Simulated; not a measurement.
## InGa₃N₄ (P3m1), a vibration from a frozen displacement

Computed with DFT PBEsol, scalar-relativistic, plane waves, PAW. Cutoff 420 eV, Γ-centred 12×12×4 k-points, Gaussian smearing of 0.05 eV. No spin polarisation. Energies are free energies at this smearing, counted from the undisturbed cell; pressure is positive in compression.

Reference structure (relaxed at this level; it needn't be the usual structure):

```
In Ga N
1.0
     3.26399    0.00000    0.00000
    -1.63199    2.82670    0.00000
     0.00000    0.00000   10.71344
In Ga N
1 3 4
Direct
  0.00000 0.00000 0.99786
  0.66667 0.33333 0.25936
  0.66667 0.33333 0.73802
  0.00000 0.00000 0.49855
  0.66667 0.33333 0.07984
  0.66667 0.33333 0.55610
  0.00000 0.00000 0.31671
  0.00000 0.00000 0.79536
```

Atom 5 (N) is moved by x along the Cartesian unit vector (1.000, 0.000, 0.000); the cell and all other atoms stay fixed. The cell's volume is 98.85 Å³; the moved atoms weigh 14.007 u together and the others 366.008 u. Some rows repeat others by symmetry and weren't run.

| x (Å) | ΔE (meV/cell) | total force on the moved atoms along the move (eV/Å) | pressure (GPa) |
| --- | --- | --- | --- |
| -0.6000 | 3004.38 | 11.3765 | 10.0554 |
| -0.5000 | 1994.23 | 8.8634 | 6.7961 |
| -0.4000 | 1223.00 | 6.6087 | 4.2334 |
| -0.3000 | 662.88 | 4.6405 | 2.3260 |
| -0.2000 | 286.24 | 2.9308 | 1.0163 |
| -0.1000 | 70.26 | 1.4140 | 0.2532 |
| 0.0000 | 0.00 | 0.0000 | 0.0029 |
| 0.1000 | 70.26 | -1.4140 | 0.2532 |
| 0.2000 | 286.24 | -2.9308 | 1.0163 |
| 0.3000 | 662.88 | -4.6405 | 2.3260 |
| 0.4000 | 1223.00 | -6.6087 | 4.2334 |
| 0.5000 | 1994.23 | -8.8634 | 6.7961 |
| 0.6000 | 3004.38 | -11.3765 | 10.0554 |

Question: What frequency belongs to this motion?

Answer: The force constant is k = −dF/dx = 14.140 eV/Å², from the parabola through x = -0.1000, 0 and 0.1000. In every cell the moved atoms swing against the rest, so the mass is μ = m₁m₂/(m₁ + m₂) = 13.491 u, and ν̃ = 521.5 cm⁻¹ × √(|k|/μ) = 534 cm⁻¹. The pattern needn't be a normal mode: ν̃² is then a weighted mean of the squared nonzero frequencies at the zone centre of this cell, taken without macroscopic field, so it lies between the lowest and the highest of them.

Question: How far does the harmonic law reach?

Answer: At x = -0.600 Å, kx²/2 = 2545.20 meV against the computed 3004.38 meV (+18.0 %): the well stiffens in this direction at large amplitude.

Question: The pressure changes with x². What does that say about the frequency under compression?

Answer: With E = k(V)x²/2, k ∝ V^(−2γ) and x scaling with the cell as V^(1/3), P − P0 = −∂E/∂V = (2γ − 2/3) ΔE/V. At x = 0.2000 Å, V(P − P0) = 98.85 × 1.01343 / 160.2 eV = 625.23 meV and ΔE = 286.24 meV, so γ = 1/3 + V(P − P0)/(2ΔE) = 1.43. This is the Grüneisen parameter of the motion under uniform scaling of the cell: shrinking the cell evenly by 1 % in volume raises the frequency by about 1.43 %.

Run times: 7 of the runs behind this (PBEsol single point; inputs of 8 atoms) took 17 to 21 s of wall time each (median 18 s), on 2 threads of AMD EPYC 9R45 (Zen 5) or Arm Neoverse V1. Launch command: `dft run input.yaml --threads 2 --pin off --max-ram 5120MiB --backend cpu --events-out ev --progress --plain --runs-dir out`. The hosts were shared, so the times are rough. The program was a development build.
